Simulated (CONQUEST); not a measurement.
## TlCl in CONQUEST: convergence with k mesh

Crystal: TlCl.

```
Tl Cl
1.0
     3.83400    0.00000    0.00000
     0.00000    3.83400    0.00000
     0.00000    0.00000    3.83400
Tl Cl
1 1
Direct
  0.01465 0.00856 0.01007
  0.49637 0.50706 0.50258
```

The cell isn't the ideal one: atoms moved at random.

* Program: CONQUEST 1.3
* Task: convergence study
* Functional: PBEsol
* Potentials or basis: PseudoDojo NC PBEsol, DZP, grid cutoff 120 Ha
* k mesh: 1 × 1 × 1
* Occupations: fermi-dirac, width 0.05 eV
* Spin: no spin polarisation

These are the settings of the first run; the series varies k mesh, with any setting tied to it.

Hardware: 1 thread of Intel(R) Xeon(R) Platinum 8259CL CPU @ 2.50GHz (Skylake/Cascade Lake), with other jobs on the host.

**Question.** The values tried are 1 × 1 × 1, 2 × 2 × 2, 3 × 3 × 3, 4 × 4 × 4, 5 × 5 × 5, 6 × 6 × 6, 7 × 7 × 7, 9 × 9 × 9, 10 × 10 × 10, loosest first. From which on does the pressure stay within 0.1 GPa of the tightest run that finished?

**Answer.** From 5 × 5 × 5 on.

```csv
k mesh,"energy less the tightest run, at zero smearing (meV/atom)",pressure (GPa),largest force (eV/Å),gap on the mesh (eV),SCF cycles,CPU time (s),peak memory (GiB)
1 × 1 × 1,-367.03,-6.21,-,8.497,7,27,0.33
2 × 2 × 2,197.80,1.75,0.090,1.889,7,26,0.33
3 × 3 × 3,1.89,-1.46,0.027,3.955,7,26,0.33
4 × 4 × 4,3.93,-1.26,0.023,2.006,7,38,0.33
5 × 5 × 5,-0.26,-1.38,0.025,2.876,7,45,0.33
6 × 6 × 6,0.19,-1.35,0.024,2.012,7,67,0.33
7 × 7 × 7,-0.04,-1.36,0.025,2.491,7,63,0.33
9 × 9 × 9,-0.01,-1.36,0.025,2.314,7,110,0.33
10 × 10 × 10,0.00,-1.36,0.025,2.012,7,190,0.33
```

Against the tightest run, the energy stays within 1 meV/atom from 5 × 5 × 5 on; the largest force stays within 0.005 eV/Å from 3 × 3 × 3 on. Not settled before the last step: the gap on the mesh (to 0.01 eV). Meshes of other sizes hit other points, so gaps and Fermi surfaces needn't settle smoothly. The tightest run that finished is the yardstick and may itself not be fully converged.

Caveat, for the tightest run too: spin-orbit coupling is left out, which as a rule narrows the gap of such compounds by several tenths of an eV; the basis of atomic orbitals isn't converged, which shifts pressures, moduli and gaps.
